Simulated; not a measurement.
A relaxation computed with an electronic-structure code, from input to last step.

```yaml
crystal:
  lattice:
    - [0.0, 6.4345, 1.8319]
    - [5.245, 0.0, 1.8319]
    - [5.245, 6.4345, 0.0]
  atoms:
    - { symbol: Ag, position: [0.1792, 0.8208, 0.4142] }
    - { symbol: Ag, position: [0.8208, 0.1792, 0.5858] }
    - { symbol: Ag, position: [0.8358, 0.6642, 0.0708] }
    - { symbol: Ag, position: [0.6642, 0.8358, 0.4292] }
    - { symbol: O, position: [0.6598, 0.6598, 0.8402] }
    - { symbol: O, position: [0.4098, 0.4098, 0.5902] }
    - { symbol: O, position: [0.035, 0.7344, 0.299] }
    - { symbol: O, position: [0.7344, 0.035, 0.9316] }
    - { symbol: O, position: [0.951, 0.3184, 0.215] }
    - { symbol: O, position: [0.3184, 0.951, 0.5156] }
basis:
  ecutwfc: 420
kpoints:
  mp_grid: { grid: [6, 6, 6] }
hamiltonian:
  xc: pbe
scf:
  occupations: { method: gaussian, width: 0.1 }
  lower_state_search: "off"
output:
  forces: true
  stress: true
  eigenvalues: true
relax:
  adjacent_minimum: "off"
  f_tol: 0.04
  max_steps: 70
  cell: { stress_tol: 0.4 }
```

```bash
dft run input.yaml --threads 4 --pin off --max-ram 10240MiB --backend cpu --events-out ev --progress --plain --runs-dir out
```

Theory: DFT PBE, scalar-relativistic, plane waves, PAW.

Of 8 frames 8 are shown, positions in Å and forces in eV/Å; the SCF threshold varies from step to step. Steps run on the plane waves of an earlier cell, with a Pulay correction in the pressure. The basis is chosen afresh for the last frame, the zero of the energies, and at times for earlier ones too; energy and pressure step there, also at an unchanged geometry. Here that happened at step 5 (-4 meV/atom, 0.5 GPa); the frames before carry an error of that size.

```xyz
10
Lattice="0.0000 6.4345 1.8319 5.2450 0.0000 1.8319 5.2450 6.4345 0.0000" Properties=species:S:1:pos:R:3:forces:R:3 pbc="T T T" step=1 free_energy_over_end_meV_per_atom=14.31 pressure_GPa=6.47
Ag    6.4776    3.8182    1.8319   -0.0547   -0.0124    0.0344
Ag    4.0124    9.0508    1.8319    0.0547    0.0124    0.0344
Ag    3.8551    5.8335    2.7479   -0.0547    0.0124    0.0344
Ag    6.6349    7.0355    2.7479    0.0547   -0.0124    0.0344
O     7.8675    9.6517    2.4174    0.0000    0.0000   -0.1961
O     5.2450    6.4345    1.5014    0.0000    0.0000   -0.1961
O     5.4202    2.1491    1.4095   -0.0604    0.0612    0.0637
O     5.0698   10.7199    1.4095    0.0604   -0.0612    0.0637
O     2.7977    7.5026    2.3254   -0.0604   -0.0612    0.0637
O     7.6923    5.3664    2.3254    0.0604    0.0612    0.0637
10
Lattice="0.0000 6.5383 1.9000 5.2999 0.0000 1.9000 5.2999 6.5383 0.0000" Properties=species:S:1:pos:R:3:forces:R:3 pbc="T T T" step=2 free_energy_over_end_meV_per_atom=5.94 pressure_GPa=0.08
Ag    6.5401    3.8871    1.9053   -0.0799   -0.1099   -0.0844
Ag    4.0597    9.1894    1.9053    0.0799    0.1099   -0.0844
Ag    3.8902    5.9203    2.8553   -0.0799    0.1099   -0.0844
Ag    6.7096    7.1562    2.8553    0.0799   -0.1099   -0.0844
O     7.9498    9.8074    2.5719    0.0000    0.0000   -0.0803
O     5.2999    6.5383    1.6219    0.0000    0.0000   -0.0803
O     5.4943    2.2048    1.4243   -0.0458   -0.0303    0.1246
O     5.1054   10.8717    1.4243    0.0458    0.0303    0.1246
O     2.8444    7.6026    2.3743   -0.0458    0.0303    0.1246
O     7.7553    5.4739    2.3743    0.0458   -0.0303    0.1246
10
Lattice="0.0000 6.5148 1.8946 5.3046 0.0000 1.8946 5.3046 6.5148 0.0000" Properties=species:S:1:pos:R:3:forces:R:3 pbc="T T T" step=3 free_energy_over_end_meV_per_atom=4.78 pressure_GPa=0.30
Ag    6.5443    3.8667    1.8973   -0.0313   -0.0420   -0.0374
Ag    4.0648    9.1630    1.8973    0.0313    0.0420   -0.0374
Ag    3.8920    5.9056    2.8446   -0.0313    0.0420   -0.0374
Ag    6.7171    7.1241    2.8446    0.0313   -0.0420   -0.0374
O     7.9569    9.7722    2.5552    0.0000    0.0000   -0.0534
O     5.3046    6.5148    1.6079    0.0000    0.0000   -0.0534
O     5.4921    2.1872    1.4275   -0.0295    0.0144    0.0642
O     5.1171   10.8425    1.4275    0.0295   -0.0144    0.0642
O     2.8398    7.5851    2.3748   -0.0295   -0.0144    0.0642
O     7.7694    5.4446    2.3748    0.0295    0.0144    0.0642
10
Lattice="0.0000 6.4891 1.9043 5.3020 0.0000 1.9043 5.3020 6.4891 0.0000" Properties=species:S:1:pos:R:3:forces:R:3 pbc="T T T" step=4 free_energy_over_end_meV_per_atom=4.61 pressure_GPa=0.04
Ag    6.5408    3.8499    1.9038    0.0280    0.0136    0.0093
Ag    4.0632    9.1284    1.9038   -0.0280   -0.0136    0.0093
Ag    3.8898    5.8838    2.8560    0.0280   -0.0136    0.0093
Ag    6.7142    7.0944    2.8560   -0.0280    0.0136    0.0093
O     7.9530    9.7337    2.5635    0.0000    0.0000   -0.0033
O     5.3020    6.4891    1.6113    0.0000    0.0000   -0.0033
O     5.4771    2.1790    1.4405    0.0121   -0.0389   -0.0076
O     5.1269   10.7993    1.4405   -0.0121    0.0389   -0.0076
O     2.8261    7.5547    2.3927    0.0121    0.0389   -0.0076
O     7.7779    5.4235    2.3927   -0.0121   -0.0389   -0.0076
10
Lattice="0.0000 6.4891 1.9043 5.3020 0.0000 1.9043 5.3020 6.4891 0.0000" Properties=species:S:1:pos:R:3:forces:R:3 pbc="T T T" step=5 free_energy_over_end_meV_per_atom=0.38 pressure_GPa=0.52
Ag    6.5408    3.8499    1.9038    0.0277    0.0139    0.0099
Ag    4.0632    9.1284    1.9038   -0.0277   -0.0139    0.0099
Ag    3.8898    5.8838    2.8560    0.0277   -0.0139    0.0099
Ag    6.7142    7.0944    2.8560   -0.0277    0.0139    0.0099
O     7.9530    9.7337    2.5635    0.0000    0.0000   -0.0030
O     5.3020    6.4891    1.6113    0.0000    0.0000   -0.0030
O     5.4771    2.1790    1.4405    0.0118   -0.0383   -0.0084
O     5.1269   10.7993    1.4405   -0.0118    0.0383   -0.0084
O     2.8261    7.5547    2.3927    0.0118    0.0383   -0.0084
O     7.7779    5.4235    2.3927   -0.0118   -0.0383   -0.0084
10
Lattice="0.0000 6.4803 1.9243 5.2917 0.0000 1.9243 5.2917 6.4803 0.0000" Properties=species:S:1:pos:R:3:forces:R:3 pbc="T T T" step=6 free_energy_over_end_meV_per_atom=0.48 pressure_GPa=0.11
Ag    6.5307    3.8418    1.9249   -0.0656    0.0002    0.0013
Ag    4.0527    9.1188    1.9249    0.0656   -0.0002    0.0013
Ag    3.8849    5.8787    2.8870   -0.0656   -0.0002    0.0013
Ag    6.6986    7.0820    2.8870    0.0656    0.0002    0.0013
O     7.9376    9.7205    2.5979    0.0000    0.0000    0.0020
O     5.2917    6.4803    1.6358    0.0000    0.0000    0.0020
O     5.4622    2.1726    1.4507   -0.0123    0.0220   -0.0023
O     5.1212   10.7881    1.4507    0.0123   -0.0220   -0.0023
O     2.8164    7.5479    2.4129   -0.0123   -0.0220   -0.0023
O     7.7671    5.4128    2.4129    0.0123    0.0220   -0.0023
10
Lattice="0.0000 6.4812 1.9268 5.2946 0.0000 1.9268 5.2946 6.4812 0.0000" Properties=species:S:1:pos:R:3:forces:R:3 pbc="T T T" step=7 free_energy_over_end_meV_per_atom=0.52 pressure_GPa=0.00
Ag    6.5308    3.8434    1.9266   -0.0051    0.0014    0.0007
Ag    4.0585    9.1191    1.9266    0.0051   -0.0014    0.0007
Ag    3.8834    5.8784    2.8900   -0.0051   -0.0014    0.0007
Ag    6.7058    7.0840    2.8900    0.0051    0.0014    0.0007
O     7.9419    9.7219    2.6057    0.0000    0.0000    0.0010
O     5.2946    6.4812    1.6423    0.0000    0.0000    0.0010
O     5.4659    2.1738    1.4510   -0.0009    0.0005   -0.0012
O     5.1233   10.7887    1.4510    0.0009   -0.0005   -0.0012
O     2.8186    7.5481    2.4144   -0.0009   -0.0005   -0.0012
O     7.7706    5.4144    2.4144    0.0009    0.0005   -0.0012
10
Lattice="0.0000 6.4812 1.9268 5.2946 0.0000 1.9268 5.2946 6.4812 0.0000" Properties=species:S:1:pos:R:3:forces:R:3 pbc="T T T" step=8 free_energy_over_end_meV_per_atom=0.00 pressure_GPa=0.03
Ag    6.5308    3.8434    1.9266   -0.0051    0.0014    0.0008
Ag    4.0585    9.1191    1.9266    0.0051   -0.0014    0.0008
Ag    3.8834    5.8784    2.8900   -0.0051   -0.0014    0.0008
Ag    6.7058    7.0840    2.8900    0.0051    0.0014    0.0008
O     7.9419    9.7219    2.6057    0.0000    0.0000    0.0009
O     5.2946    6.4812    1.6423    0.0000    0.0000    0.0009
O     5.4659    2.1738    1.4510   -0.0009    0.0006   -0.0013
O     5.1233   10.7887    1.4510    0.0009   -0.0006   -0.0013
O     2.8186    7.5481    2.4144   -0.0009   -0.0006   -0.0013
O     7.7706    5.4144    2.4144    0.0009    0.0006   -0.0013
```

The run took 37 s on 4 threads of Intel(R) Xeon(R) 6975P-C (Granite Rapids) (shared host), peak memory 0.73 GiB.

The k mesh is coarse.